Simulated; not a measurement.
**Calculated with an electronic-structure code: LaF3, relaxation**

Input:

```yaml
crystal:
  lattice:
    - [4.09616777, 0.0, 0.0]
    - [-2.04808388, 3.54738201, 0.0]
    - [0.0, 0.0, 7.2621065]
  atoms:
    - { symbol: La, position: [0.33333, 0.66667, 0.25] }
    - { symbol: La, position: [0.66666, 0.33333, 0.75] }
    - { symbol: F, position: [0.0, 0.0, 0.25] }
    - { symbol: F, position: [0.0, 0.0, 0.75] }
    - { symbol: F, position: [0.33333, 0.66667, 0.57] }
    - { symbol: F, position: [0.66666, 0.33333, 0.07] }
    - { symbol: F, position: [0.33333, 0.66667, 0.93] }
    - { symbol: F, position: [0.66667, 0.33334, 0.43] }
  symmetry: { tolerance: 0.0003 }
kpoints:
  mp_grid: { grid: [7, 7, 4], shift: [0, 0, 0] }
magnetization:
  spin_polarized: false
scf:
  occupations: { method: fermi_dirac }
  lower_state_search: "off"
hamiltonian:
  pseudopotentials: { kind: paw }
  xc: r2scan
basis:
  ecutwfc: 500
  fft_grid_basis: typed
relax:
  max_steps: 40
  cell: { p_target: 0.0 }
output:
  forces: true
  stress: true
  eigenvalues: true
  bader: true
  populations: true
  elf: true
  write_potential: true
  volumetric_format: npy
  dos:
    e_range: [-12, 8]
    de: 0.05
    projected: { site_lists: { F: [F], La: [La] } }
checkpoint:
  read: saved_state
```

Launch command:

```bash
dft run input.yaml --threads 2 --pin off --max-ram 3584MiB --backend cpu --events-out ev --progress --plain --runs-dir out
```

Origin of the cell: a database entry, scaled a little.

The smearing width isn't typed, so it takes its default of 0.1 eV.

The saved state is a converged single point of the same cell.

Steps («new basis» is an SCF on plane waves selected anew at the same cell):

```tsv
step	ΔF (meV/atom)	max force component (eV/Å)	P (GPa)	volume (Å³)	SCF iterations	step was
1	0.0	0.950	6.99	105.52	5	accepted
2	2.6	0.946	-3.30	112.97	8	rejected
3	-27.1	0.125	-0.70	110.81	10	accepted
4	-27.8	0.032	-0.13	110.16	5	accepted
5	-27.9	0.000	-0.01	110.01	5	accepted
6	-28.3	0.000	-0.05	110.01	6	new basis
7	-28.3	0.000	0.01	109.96	4	accepted
8	-28.3	0.000	0.01	109.96	4	new basis
```

Step 1, with forces in eV/Å:

```xyz
8
Lattice="4.096 0.000 0.000 -2.048 3.547 0.000 0.000 0.000 7.262" Properties=species:S:1:pos:R:3:forces:R:3 pbc="T T T" step=1
La    0.000    2.365    1.816    0.000    0.000    0.000
La    2.048    1.182    5.447    0.000    0.000    0.000
F     0.000    0.000    1.816    0.000    0.000    0.000
F     0.000    0.000    5.447    0.000    0.000    0.000
F     0.000    2.365    4.139    0.000    0.000    0.950
F     2.048    1.182    0.508    0.000    0.000    0.950
F     0.000    2.365    6.754    0.000    0.000   -0.950
F     2.048    1.182    3.123    0.000    0.000   -0.950
```

Step 3, with forces in eV/Å:

```xyz
8
Lattice="4.175 0.000 0.000 -2.088 3.616 0.000 0.000 0.000 7.339" Properties=species:S:1:pos:R:3:forces:R:3 pbc="T T T" step=3
La    0.000    2.411    1.835    0.000    0.000    0.000
La    2.088    1.205    5.505    0.000    0.000    0.000
F     0.000    0.000    1.835    0.000    0.000    0.000
F     0.000    0.000    5.505    0.000    0.000    0.000
F     0.000    2.411    4.244    0.000    0.000    0.125
F     2.088    1.205    0.574    0.000    0.000    0.125
F     0.000    2.411    6.765    0.000    0.000   -0.125
F     2.088    1.205    3.096    0.000    0.000   -0.125
```

Step 4, with forces in eV/Å:

```xyz
8
Lattice="4.164 0.000 0.000 -2.082 3.606 0.000 0.000 0.000 7.336" Properties=species:S:1:pos:R:3:forces:R:3 pbc="T T T" step=4
La    0.000    2.404    1.834    0.000    0.000    0.000
La    2.082    1.202    5.502    0.000    0.000    0.000
F     0.000    0.000    1.834    0.000    0.000    0.000
F     0.000    0.000    5.502    0.000    0.000    0.000
F     0.000    2.404    4.251    0.000    0.000    0.032
F     2.082    1.202    0.584    0.000    0.000    0.032
F     0.000    2.404    6.752    0.000    0.000   -0.032
F     2.082    1.202    3.084    0.000    0.000   -0.032
```

Step 8, with forces in eV/Å:

```xyz
8
Lattice="4.159 0.000 0.000 -2.080 3.602 0.000 0.000 0.000 7.341" Properties=species:S:1:pos:R:3:forces:R:3 pbc="T T T" step=8
La    0.000    2.401    1.835    0.000    0.000    0.000
La    2.080    1.201    5.506    0.000    0.000    0.000
F     0.000    0.000    1.835    0.000    0.000    0.000
F     0.000    0.000    5.506    0.000    0.000    0.000
F     0.000    2.401    4.258    0.000    0.000    0.000
F     2.080    1.201    0.588    0.000    0.000    0.000
F     0.000    2.401    6.753    0.000    0.000    0.000
F     2.080    1.201    3.083    0.000    0.000    0.000
```

- Free energy lowered by: 28.3 meV/atom
- Volume change: 4.21 %
- Final pressure: 0.01 GPa
- Relaxation steps listed: 8
- Formation energy (elements under the same functional, gases as molecules, uncorrected): -4.489 eV/atom

Caveats: no spin-orbit coupling, though heavy elements are present; the relaxation held the start's symmetry, so the end may be a saddle point.

The run took 110 s on 2 threads of Arm Neoverse V1, on a shared host, peak memory 0.69 GiB, from a saved density.
